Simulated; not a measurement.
**VO2 (P4_2/mnm): a single-point run**

The task is a single-point run on VO2 (P4_2/mnm). The structure is shown as the input types it.

Program: an electronic-structure code. Level of theory: DFT PBE+U, scalar-relativistic, plane waves, PAW. These are calculated values, not measurements.

1 further run of the same task is left out (it didn't finish). Runs told in other sessions of the task aren't counted.

**1. The structure to begin with**

Symmetry: P4_2/mnm, No. 136, tetragonal system. The conventional cell has a = 4.483 Å, b = 4.483 Å, c = 3.025 Å, α = 90.00°, β = 90.00°, γ = 90.00°. V (site symmetry mmm) has 6 O at 1.89 to 1.98 Å in its first shell of neighbours. O (site symmetry m2m) is surrounded by 3 V at 1.89 to 1.98 Å.

Structure file:

```
CELL_PARAMETERS angstrom
4.48264 0.00000 0.00000
0.00000 4.48264 0.00000
0.00000 0.00000 3.02469
ATOMIC_POSITIONS crystal
V 0.00000 0.00000 0.00000
V 0.50000 0.50000 0.50000
O 0.29890 0.29890 0.00000
O 0.20110 0.79890 0.50000
O 0.70110 0.70110 0.00000
O 0.79890 0.20110 0.50000
```

**2. Input and run**

The input, input.yaml:

```yaml
crystal:
  lattice:
    - [4.4826366646, 0.0, 0.0]
    - [0.0, 4.4826366646, 3.702516135967e-09]
    - [0.0, -2.49830221724e-09, 3.02469475]
  atoms:
    - { symbol: V, position: [0.0, 0.0, 0.0], spin: 1.0 }
    - { symbol: V, position: [0.5, 0.5, 0.5], spin: 1.0 }
    - { symbol: O, position: [0.2988967628, 0.2988967628, 0.0] }
    - { symbol: O, position: [0.2011032372, 0.7988967628, 0.5] }
    - { symbol: O, position: [0.7011032372, 0.7011032372, 0.0] }
    - { symbol: O, position: [0.7988967628, 0.2011032372, 0.5] }
basis:
  ecutwfc: 420
  ecutrho_ratio: 4
kpoints:
  mp_grid: { grid: [6, 6, 6] }
hamiltonian:
  xc: pbe
  hubbard: { sites: [{ species: V, l: d, u_eff: 3.25 }] }
scf:
  occupations: { method: gaussian, width: 0.05 }
  max_iter: 100
output:
  forces: true
  stress: true
magnetization:
  spin_polarized: true
  initial_magnetization: 40
```

Launch:

```console
$ dft run input.yaml --threads 4 --pin off --max-ram 7168MiB --backend cpu --events-out ev --progress --plain --runs-dir out
```

**Question.** How will this run end, and is anything wrong with its input?

The program finished normally, with warnings (given moment on shells, seeded moment not kept). Its log warns: «where an SCF of this run starts from atoms to list the orders of its open shells, O (sites 2, 3, 4, 5, from 0) starts with 2.00 μB on its 2p shell ...»

In the input, magnetization.initial_magnetization is 40. A typed moment is only a start; here the run ends at the energy of the run without it (within 1 meV an atom), so the result stands.

No remedy is needed.

Of two timed runs behind this (inputs of 6 atoms), the shorter took 21 s of wall time and the longer 26 s, on 4 threads of Arm Neoverse V2. The hosts were shared, so the times are rough. The program was a development build.
